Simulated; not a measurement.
Runs of the program on NaNiO2. The structure is trigonal, space group R-3m (No. 166). The conventional cell has a = 2.945 Å, b = 2.945 Å, c = 15.519 Å, α = 90.00°, β = 90.00°, γ = 120.00°. Ni (site symmetry -3m) is surrounded by 6 O at 1.97 Å. Na (site symmetry -3m) is surrounded by 6 O at 2.33 Å. O (site symmetry 3m) has 3 Ni at 1.97 Å as nearest neighbours. Measurements of this composition are mostly on another form, of space group No. 12.

```tsv
share of exact exchange	gap on the mesh (eV)	pressure (GPa)	moment (μB)	largest force (eV/Å)
0.15	none	2.6	1.00	0.11
0.05	none	4.5	1.00	(b)
0.1	none	3.5	1.00	(a)
0.2	none	2.0	1.00	0.11
```

Alike in all rows: task single point; level HSE06 form with a typed share of exact exchange; potentials or basis built-in PAW; spin collinear, ferromagnetic start; cell as given; k mesh 5 × 5 × 5; cutoff (eV) 420; smearing fermi-dirac 0.05 eV; the mesh is coarse, so values aren't converged.

Problem. Fill in the values left out.

Solution. (a) 0.08; (b) 0.02.

Caveats: all runs use coarse meshes; the magnetic or orbital state may not be the lowest; a cell with one magnetic atom can't hold antiferromagnetic order, which such compounds often take; the PAW data sets come from PBE, with cores solved anew for the run's functional, which leaves a small shift of forces and pressure; the thresholds are loose for stress.

A gap of «none» marks a metal or a gap under the smearing width.

Run times: 4 timed runs behind this (inputs of 4 atoms) needed 24 to 30 s of wall time each, on 2 threads of Intel Xeon 6975P-C (Granite Rapids). Launch command: `dft run input.yaml --threads 2 --pin off --max-ram 5632MiB --backend cpu --events-out ev --progress --plain --runs-dir out`. The hosts were shared, and the program was a development build.
